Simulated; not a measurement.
CsI (Fm-3m): from strained cells to moduli

```yaml
crystal:
  lattice:
    - [0.00000, 3.81880, 3.81880]
    - [3.81880, 0.00000, 3.81880]
    - [3.81880, 3.81880, 0.00000]
  atoms:
    - { symbol: Cs, position: [0.00000, 0.00000, 0.00000] }
    - { symbol: I, position: [0.50000, 0.50000, 0.50000] }
```

Conventional cell: a = 7.638 Å, b = 7.638 Å, c = 7.638 Å, α = 90.00°, β = 90.00°, γ = 90.00°. Cs (atom 1) has 6 I at 3.82 Å as nearest neighbours. I (atom 2) has 6 Cs at 3.82 Å as nearest neighbours.

Unless marked otherwise, the numbers come from PBEsol, all-electron LAPW, scalar-relativistic. k mesh 6×6×6, fixed occupations, basis error target 1 meV/atom. The cell was relaxed by PAW under this functional, which moved its volume by -6 % from the database entry's. The structure is one entry of a database and needn't be the stable phase.

The cell is cubic and carries a residual pressure of 0.01 GPa at this level. Each strain component that symmetry leaves independent is applied at ±0.005, the ions relax wherever a strain frees them, and the stress (tension positive, GPa) is read. Shears are engineering strains, γ = 2ε.

```json
{"strain": "xx", "size": "-0.005", "σxx": "-0.1377", "σyy": "-0.0210", "σzz": "-0.0210", "σyz": "0.0000", "σxz": "0.0000", "σxy": "0.0000"}
{"strain": "xx", "size": "+0.005", "σxx": "0.1122", "σyy": "0.0053", "σzz": "0.0053", "σyz": "0.0000", "σxz": "0.0000", "σxy": "0.0000"}
{"strain": "yz", "size": "-0.005", "σxx": "-0.0077", "σyy": "-0.0077", "σzz": "-0.0077", "σyz": "-0.0107", "σxz": "0.0000", "σxy": "0.0000"}
{"strain": "yz", "size": "+0.005", "σxx": "-0.0077", "σyy": "-0.0077", "σzz": "-0.0077", "σyz": "0.0107", "σxz": "0.0000", "σxy": "0.0000"}
```

A central difference gives one constant, for example C11 ≈ (0.1122 − (-0.1377))/(0.01) = 25.0 GPa; the program then imposes the crystal's symmetry on the whole matrix.

What are the independent elastic constants?

C11 = 25.0, C12 = 2.6, C44 = 2.2 GPa.

Do they meet the Born conditions?

C11 − C12 = 22.4, C11 + 2C12 = 30.3 and C44 = 2.2 GPa must all be positive, so the crystal is elastically stable; that says nothing yet of its phonons.

What moduli does a random aggregate of grains have?

B = (C11 + 2C12)/3 = 10.1 GPa. G_V = (C11 − C12 + 3C44)/5 = 5.8 and G_R = 5(C11 − C12)C44/(4C44 + 3(C11 − C12)) = 3.2, so G_H = 4.5 GPa. Then E = 9BG/(3B + G) = 11.7 GPa, ν = (3B − 2G)/(6B + 2G) = 0.307 and B/G = 2.26, on the ductile side of Pugh's 1.75 (a rule of thumb, made for metals; it doesn't predict ductility here).

With the density of 3.873 g/cm³, how fast does sound travel, and what Debye temperature follows?

```csv
direction,slow (m/s),middle (m/s),fast (m/s)
[100],745,745,2540
[110],745,1699,2030
[111],1452,1452,1829
```

The mean of v⁻³ over directions and branches gives v_m = 1111 m/s and θ_D = (ħ/k_B) v_m (6π²n)^(1/3) = 87 K, n being atoms per volume. Young's modulus spans 6 to 24 GPa over directions, and the universal anisotropy index is 4.07.

How far do the constants move if PAW replaces LAPW in the same cell?

| constant | LAPW (GPa) | PAW (GPa) | difference |
| --- | --- | --- | --- |
| C11 | 25.0 | 24.9 | -0.1 |
| C12 | 2.6 | 2.6 | 0.0 |
| C44 | 2.2 | 2.1 | -0.1 |

What happens at 20 GPa (cell relaxed there)?

The volume falls to 0.5990 of its value, and C11 = 233.6, C12 = 18.6, C44 = -18.0 GPa (slopes of the stress), in this structure whether or not another phase takes over. The matrix has a negative eigenvalue there, so the lattice is mechanically unstable at that pressure.

Known limits: the frozen-core PAW files of the compared runs were fitted under PBE, their cores solved anew for this functional.

Time and hardware: 3 timed runs behind this (PBEsol elastic-constant; inputs of 2 atoms) needed 14 to 29 s of wall time each, on one thread of Intel Xeon Platinum 8488C (Sapphire Rapids). Launch command: `dft run input.yaml --threads 1 --pin off --max-ram 2048MiB --backend cpu --events-out ev --progress --plain --runs-dir out`. The hosts were shared, so the times are rough. The program was a development build.
